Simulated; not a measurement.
Wires are cut from relaxed bulk FeCo (Pm-3m, 11.51 Å³/atom, gap on the mesh 0.00 eV); atoms and period are relaxed, and energies count from that bulk.

Level of theory: DFT PBE, scalar-relativistic, plane waves, PAW.

Cutoff 420 eV; k points 1×1×14 on the computed 8-atom cell (Γ-centred); Gaussian smearing, width 0.05 eV; collinear spin from starting moments 3.09 3.09 3.09 3.09 2.02 2.02 2.02 2.02 μB.

Start ([110] wire, 8 host atoms a period):

```
Fe Co
1.0
    13.00000    0.00000    0.00000
     0.00000   13.60000    0.00000
     0.00000    0.00000    4.02326
Fe Co
4 4
Cartesian
  4.4884 7.5112 0.0000
  8.5116 7.5112 0.0000
  6.5000 7.5112 2.0116
  6.5000 4.6663 2.0116
  6.5000 8.9337 0.0000
  6.5000 6.0888 0.0000
  4.4884 6.0888 2.0116
  8.5116 6.0888 2.0116
```

Give the relaxed structure and its energy.

The free energy falls by 320 meV/atom. It ends far from its start (an atom moved by over half a bond, or the period changed much).

* excess energy (eV per host atom): 1.248
* line energy (eV/Å): 3.760
* period (Å): 2.656
* gap on the mesh (eV): 0
* size of the moment (μB per cell): 19.18

Relaxed structure:
```xyz
8
Lattice="13.0000 0.0000 0.0000 0.0000 13.6000 0.0000 0.0000 0.0000 2.6559" Properties=species:S:1:pos:R:3 pbc="T T T"
Fe    4.4856    7.8360    0.0000
Fe    8.5144    7.8360    0.0000
Fe    6.5000    7.7534    1.3280
Fe    6.5000    3.8354    1.3280
Co    6.5000    9.5959    0.0000
Co    6.5000    5.6813    0.0000
Co    4.5233    5.9310    1.3280
Co    8.4767    5.9310    1.3280
```

Only parallel moments were tried here.

Each run keeps its start's symmetry and one magnetic start, so lower states can exist.

The run took 5.9 min on 4 threads of Intel(R) Xeon(R) 6975P-C (Granite Rapids) (shared host), peak memory 2.2 GiB.